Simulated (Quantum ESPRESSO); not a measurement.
# ZrN (Cm) in Quantum ESPRESSO: convergence with density cutoff

Aim: find how far density cutoff must go before the results for ZrN settle, at PBEsol. This setting moves, with any that are tied to it; all else stays.

Program: Quantum ESPRESSO 7.5. These are calculated values, not measurements. Logs are shortened: lines on timing, memory, paths and dates and some standing lists are left out, and cuts for length are marked.

## Step 1: The cell of the first run

The typed cell holds 2 atoms: a = 3.253 Å, b = 3.253 Å, c = 3.253 Å, α = 60.00°, β = 60.00°, γ = 60.00°.

The cell isn't the ideal one: atoms moved at random, drawn with an rms of 0.15 Å.

## Step 2: With density cutoff 180 Ry

pw.in reads:

```
&CONTROL
  calculation = 'scf'
  prefix = 'pwscf'
  outdir = './tmp'
  pseudo_dir = './pseudo'
  tprnfor = .true.
  tstress = .true.
  disk_io = 'nowf'
/
&SYSTEM
  ibrav = 0
  nat = 2
  ntyp = 2
  ecutwfc = 45
  ecutrho = 180
  nbnd = 15
  occupations = 'smearing'
  smearing = 'fd'
  degauss = 0.00999582
/
&ELECTRONS
  conv_thr = 4d-10
  electron_maxstep = 120
  mixing_beta = 0.5
/
ATOMIC_SPECIES
Zr    91.2240 zr_pbesol_v1.uspp.F.UPF
N     14.0070 n_pbesol_v1.2.uspp.F.UPF
CELL_PARAMETERS angstrom
   0.0000000000    2.3000000000    2.3000000000
   2.3000000000    0.0000000000    2.3000000000
   2.3000000000    2.3000000000    0.0000000000
ATOMIC_POSITIONS crystal
Zr     0.5419410000    0.4545450000    0.4807830000
N      0.0120030000   -0.0174170000    0.0126280000
K_POINTS automatic
10 10 10 0 0 0
```

Potentials or basis: GBRV 1.5 PBEsol.

The run is started by

```sh
$ OMP_NUM_THREADS=1 pw.x -in pw.in > pw.out
```

Run time: 1.9 min. Hardware: 1 thread of Arm Neoverse V1, shared host; peak memory 0.14 GiB.

What came out:

```
Free energy            : -1625.8997 eV
Pressure               : -5.7 GPa
Largest force          : 1.356 eV/Å
Band gap on the k mesh : none (metal or under the smearing width)
```

## Step 3: With density cutoff 225 Ry

pw.in: that of step 2 with these lines changed.

```diff
@@ -14,3 +14,3 @@
   ecutwfc = 45
-  ecutrho = 180
+  ecutrho = 225
   nbnd = 15
```

Potentials or basis: GBRV 1.5 PBEsol.

The run is started by

```sh
$ OMP_NUM_THREADS=1 pw.x -in pw.in > pw.out
```

Wall time 1.9 min (1 thread of Arm Neoverse V1, shared host); peak memory 0.15 GiB.

Results:

| Quantity | Value |
| --- | --- |
| Free energy | -1625.8998 eV |
| Pressure | -5.7 GPa |
| Largest force | 1.356 eV/Å |
| Band gap on the k mesh | none (metal or under the smearing width) |

## Step 4: With density cutoff 270 Ry

pw.in: that of step 3 with these lines changed.

```diff
@@ -14,3 +14,3 @@
   ecutwfc = 45
-  ecutrho = 225
+  ecutrho = 270
   nbnd = 15
```

The run is started by

```sh
$ OMP_NUM_THREADS=1 pw.x -in pw.in > pw.out
```

Run time: 1.9 min. Hardware: 1 thread of Arm Neoverse V1, shared host; peak memory 0.17 GiB.

Results:

- Free energy: -1625.8999 eV
- Pressure: -5.7 GPa
- Largest force: 1.356 eV/Å
- Band gap on the k mesh: none (metal or under the smearing width)

## Step 5: With density cutoff 315 Ry

pw.in: that of step 4 with these lines changed.

```diff
@@ -14,3 +14,3 @@
   ecutwfc = 45
-  ecutrho = 270
+  ecutrho = 315
   nbnd = 15
```

The run is started by

```sh
$ OMP_NUM_THREADS=1 pw.x -in pw.in > pw.out
```

It took 1.9 min on 1 thread of Arm Neoverse V1, shared host; peak memory 0.18 GiB.

Results:

| Property | Result |
| --- | --- |
| Free energy | -1625.9000 eV |
| Pressure | -5.7 GPa |
| Largest force | 1.356 eV/Å |
| Band gap on the k mesh | none (metal or under the smearing width) |

## Step 6: With density cutoff 360 Ry

pw.in: that of step 5 with these lines changed.

```diff
@@ -14,3 +14,3 @@
   ecutwfc = 45
-  ecutrho = 315
+  ecutrho = 360
   nbnd = 15
```

Potentials or basis: GBRV 1.5 PBEsol.

The run is started by

```sh
$ OMP_NUM_THREADS=1 pw.x -in pw.in > pw.out
```

Wall time 1.9 min (1 thread of Arm Neoverse V1, shared host); peak memory 0.2 GiB.

Results (log left out):

| Item | Value |
| --- | --- |
| Free energy | -1625.9000 eV |
| Pressure | -5.7 GPa |
| Largest force | 1.356 eV/Å |
| Band gap on the k mesh | none (metal or under the smearing width) |

## Step 7: With density cutoff 450 Ry

pw.in: that of step 6 with these lines changed.

```diff
@@ -14,3 +14,3 @@
   ecutwfc = 45
-  ecutrho = 360
+  ecutrho = 450
   nbnd = 15
```

The run is started by

```sh
$ OMP_NUM_THREADS=1 pw.x -in pw.in > pw.out
```

Wall time 1.9 min (1 thread of Arm Neoverse V1, shared host); peak memory 0.22 GiB.

The run converged. Its results:

| Quantity | Value |
| --- | --- |
| Free energy | -1625.9000 eV |
| Pressure | -5.7 GPa |
| Largest force | 1.356 eV/Å |
| Band gap on the k mesh | none (metal or under the smearing width) |

## Step 8: With density cutoff 540 Ry

pw.in: that of step 7 with these lines changed.

```diff
@@ -14,3 +14,3 @@
   ecutwfc = 45
-  ecutrho = 450
+  ecutrho = 540
   nbnd = 15
```

The run is started by

```sh
$ OMP_NUM_THREADS=1 pw.x -in pw.in > pw.out
```

It took 1.9 min on 1 thread of Arm Neoverse V1, shared host; peak memory 0.25 GiB.

It converged, with:

```yaml
Free_energy: -1625.9001 eV
Pressure: -5.7 GPa
Largest_force: 1.356 eV/Å
Band_gap_on_the_k_mesh: none (metal or under the smearing width)
```

## Step 9: With density cutoff 720 Ry

pw.in: that of step 8 with these lines changed.

```diff
@@ -14,3 +14,3 @@
   ecutwfc = 45
-  ecutrho = 540
+  ecutrho = 720
   nbnd = 15
```

Potentials or basis: GBRV 1.5 PBEsol.

The run is started by

```sh
$ OMP_NUM_THREADS=1 pw.x -in pw.in > pw.out
```

pw.out:

```text
This program is part of the open-source Quantum ESPRESSO suite
     for quantum simulation of materials; please cite
[... 6 lines left out ...]
     --------------------
     sticks:   dense  smooth     PW     G-vecs:    dense   smooth      PW
     Sum        1891     475    151                53497     6735    1243

     Using Slab Decomposition

     bravais-lattice index     =            0
     lattice parameter (alat)  =       6.1467  a.u.
     unit-cell volume          =     164.2140 (a.u.)^3
     number of atoms/cell      =            2
     number of atomic types    =            2
     number of electrons       =        17.00
     number of Kohn-Sham states=           15
     kinetic-energy cutoff     =      45.0000  Ry
     charge density cutoff     =     720.0000  Ry
     scf convergence threshold =      4.0E-10
     mixing beta               =       0.5000
     number of iterations used =            8  plain     mixing
     Exchange-correlation= SLA  PW   PSX  PSC
                           (   1   4  10   8   0   0   0)

     celldm(1)=   6.146696  celldm(2)=   0.000000  celldm(3)=   0.000000
     celldm(4)=   0.000000  celldm(5)=   0.000000  celldm(6)=   0.000000

     crystal axes: (cart. coord. in units of alat)
               a(1) = (   0.000000   0.707107   0.707107 )
               a(2) = (   0.707107   0.000000   0.707107 )
               a(3) = (   0.707107   0.707107   0.000000 )

     reciprocal axes: (cart. coord. in units 2 pi/alat)
               b(1) = ( -0.707107  0.707107  0.707107 )
               b(2) = (  0.707107 -0.707107  0.707107 )
               b(3) = (  0.707107  0.707107 -0.707107 )

     PseudoPot. # 1 for Zr read from file:
     zr_pbesol_v1.uspp.F.UPF
     Pseudo is Ultrasoft + core correction, Zval = 12.0
     Generated by new atomic code, or converted to UPF format
     Using radial grid of  887 points,  6 beta functions with:
                l(1) =   0
                l(2) =   0
                l(3) =   1
                l(4) =   1
                l(5) =   2
                l(6) =   2
     Q(r) pseudized with  6 coefficients,  rinner =    1.200   1.200   1.200
                                                       1.200   1.200

     PseudoPot. # 2 for N  read from file:
     n_pbesol_v1.2.uspp.F.UPF
     Pseudo is Ultrasoft + core correction, Zval =  5.0
     Generated by new atomic code, or converted to UPF format
     Using radial grid of  729 points,  4 beta functions with:
                l(1) =   0
                l(2) =   0
                l(3) =   1
                l(4) =   1
     Q(r) pseudized with  8 coefficients,  rinner =    0.900   0.900   0.900

     atomic species   valence    mass     pseudopotential
     Zr               12.00    91.22400     Zr( 1.00)
     N                 5.00    14.00700     N ( 1.00)

     No symmetry found

   Cartesian axes

     site n.     atom                  positions (alat units)
         1        Zr     tau(   1) = (   0.6613768   0.7231751   0.7046220  )
         2        N      tau(   2) = (  -0.0033863   0.0174167  -0.0038283  )

     number of k points=   504  Fermi-Dirac smearing, width (Ry)=  0.0100

     Number of k-points >= 100: set verbosity='high' to print them.

     Dense  grid:    53497 G-vectors     FFT dimensions: (  54,  54,  54)

     Smooth grid:     6735 G-vectors     FFT dimensions: (  27,  27,  27)

     Initial potential from superposition of free atoms

     starting charge      16.9980, renormalised to      17.0000

     negative rho (up, down):  6.022E-02 0.000E+00
     Starting wfcs are   17 randomized atomic wfcs

     Self-consistent Calculation

     iteration #  1     ecut=    45.00 Ry     beta= 0.50
     Davidson diagonalization with overlap
     ethr =  1.00E-02,  avg # of iterations =  3.2

     negative rho (up, down):  6.126E-02 0.000E+00

     total energy              =    -119.27978584 Ry
     estimated scf accuracy    <       0.55285541 Ry

     iteration #  2     ecut=    45.00 Ry     beta= 0.50
     Davidson diagonalization with overlap
     ethr =  3.25E-03,  avg # of iterations =  2.0

     negative rho (up, down):  6.160E-02 0.000E+00

     total energy              =    -119.42679741 Ry
     estimated scf accuracy    <       0.41382972 Ry

     iteration #  3     ecut=    45.00 Ry     beta= 0.50
     Davidson diagonalization with overlap
     ethr =  2.43E-03,  avg # of iterations =  1.3

     negative rho (up, down):  6.298E-02 0.000E+00

     total energy              =    -119.50058862 Ry
     estimated scf accuracy    <       0.00380288 Ry

     iteration #  4     ecut=    45.00 Ry     beta= 0.50
     Davidson diagonalization with overlap
     ethr =  2.24E-05,  avg # of iterations =  3.0

     negative rho (up, down):  6.279E-02 0.000E+00

     total energy              =    -119.50131222 Ry
     estimated scf accuracy    <       0.00152145 Ry

     iteration #  5     ecut=    45.00 Ry     beta= 0.50
     Davidson diagonalization with overlap
     ethr =  8.95E-06,  avg # of iterations =  1.4

     negative rho (up, down):  6.271E-02 0.000E+00

     total energy              =    -119.50143922 Ry
     estimated scf accuracy    <       0.00006478 Ry

     iteration #  6     ecut=    45.00 Ry     beta= 0.50
     Davidson diagonalization with overlap
     ethr =  3.81E-07,  avg # of iterations =  2.5

     negative rho (up, down):  6.270E-02 0.000E+00

     total energy              =    -119.50145138 Ry
     estimated scf accuracy    <       0.00000014 Ry

     iteration #  7     ecut=    45.00 Ry     beta= 0.50
     Davidson diagonalization with overlap
     ethr =  8.49E-10,  avg # of iterations =  3.0

     negative rho (up, down):  6.269E-02 0.000E+00

     total energy              =    -119.50145149 Ry
     estimated scf accuracy    <       0.00000003 Ry

     iteration #  8     ecut=    45.00 Ry     beta= 0.50
     Davidson diagonalization with overlap
     ethr =  1.83E-10,  avg # of iterations =  2.0

     negative rho (up, down):  6.269E-02 0.000E+00

     total energy              =    -119.50145149 Ry
     estimated scf accuracy    <       0.00000001 Ry

     iteration #  9     ecut=    45.00 Ry     beta= 0.50
     Davidson diagonalization with overlap
     ethr =  8.34E-11,  avg # of iterations =  1.7

     negative rho (up, down):  6.269E-02 0.000E+00

     total energy              =    -119.50145149 Ry
     estimated scf accuracy    <          5.0E-10 Ry

     iteration # 10     ecut=    45.00 Ry     beta= 0.50
     Davidson diagonalization with overlap
     ethr =  2.94E-12,  avg # of iterations =  2.0

     negative rho (up, down):  6.269E-02 0.000E+00

     End of self-consistent calculation

     Number of k-points >= 100: set verbosity='high' to print the bands.

     the Fermi energy is    17.5070 ev

!    total energy              =    -119.50145149 Ry
     estimated scf accuracy    <          2.2E-11 Ry
     smearing contrib. (-TS)   =      -0.00315483 Ry
     internal energy E=F+TS    =    -119.49829667 Ry

     The total energy is F=E-TS. E is the sum of the following terms:
     one-electron contribution =      -5.59547472 Ry
     hartree contribution      =      13.31134836 Ry
     xc contribution           =     -23.13924348 Ry
     ewald contribution        =    -104.07492682 Ry

     convergence has been achieved in  10 iterations

     negative rho (up, down):  6.269E-02 0.000E+00

     Forces acting on atoms (cartesian axes, Ry/au):

     atom    1 type  1   force =     0.05270663    0.00161549   -0.00160954
     atom    2 type  2   force =    -0.05270663   -0.00161549    0.00160954

     Total force =     0.074608     Total SCF correction =     0.000001

     Computing stress (Cartesian axis) and pressure

     negative rho (up, down):  6.269E-02 0.000E+00
          total   stress  (Ry/bohr**3)                   (kbar)     P=      -56.53
  -0.00014023  -0.00000210   0.00000209          -20.63       -0.31        0.31
  -0.00000210  -0.00050632   0.00000007           -0.31      -74.48        0.01
   0.00000209   0.00000007  -0.00050632            0.31        0.01      -74.48

=------------------------------------------------------------------------------=
   JOB DONE.
=------------------------------------------------------------------------------=
```

It took 1.9 min on 1 thread of Arm Neoverse V1, shared host; peak memory 0.33 GiB.

What came out:

```yaml
Free_energy: -1625.9001 eV
Pressure: -5.7 GPa
Largest_force: 1.356 eV/Å
Band_gap_on_the_k_mesh: none (metal or under the smearing width)
```

## Step 10: Result

```csv
density cutoff,"energy less the tightest run, at zero smearing (meV/atom)",SCF cycles,CPU time (s),peak memory (GiB)
180 Ry,0.19,10,110,0.14
225 Ry,0.16,10,110,0.15
270 Ry,0.08,10,110,0.17
315 Ry,0.06,10,110,0.18
360 Ry,0.02,10,110,0.2
450 Ry,0.01,10,120,0.22
540 Ry,0.01,10,120,0.25
720 Ry,0.00,10,120,0.33
```

Against the tightest run, the energy stays within 1 meV/atom from 180 Ry on. The tightest run that finished is the yardstick and may itself not be fully converged.
